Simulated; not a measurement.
**KCl: the effect of functional**

KCl:

```xyz
2
Lattice="3.7608 0.0000 0.0000 0.0000 3.7608 0.0000 0.0000 0.0000 3.7608" Properties=species:S:1:pos:R:3 pbc="T T T"
K     0.0000    0.0000    0.0000
Cl    1.8804    1.8804    1.8804
```

Measurements of this composition are mostly on another form, of space group No. 225.

The cell isn't the ideal one: volume scaled by 0.94.

Alike in all runs:

| Item | Value |
| --- | --- |
| Program | unnamed code |
| Task | single point |
| Potentials or basis | all-electron LAPW, scalar-relativistic |
| Cutoff | 130 eV (chosen from the basis error) |
| Basis error allowed | 0.001 eV/atom |
| k mesh | 7 × 7 × 7 |
| Occupations | fermi-dirac, width 0.05 eV |
| Spin | no spin polarisation |

```csv
functional,gap on the mesh (eV),pressure (GPa)
LDA,?,?
PBEsol,4.90,-0.4
r2SCAN,5.87,0.2
```

What does the run with functional LDA give?

gap on the mesh 4.65 eV; pressure -2.3 GPa.

Caveats: an odd mesh through Γ misses points on the zone boundary, where band edges often lie.

Runs at the PBE level aren't shown here.

Wall time of the runs with 2 atoms in the input: PBEsol single point, 3.3 s; LDA single point, 4.6 s; r2SCAN single point, 5.5 s. They ran on one thread of Arm Neoverse V1. Each time covers all that its run computed. The hosts were shared, and the program was a development build.
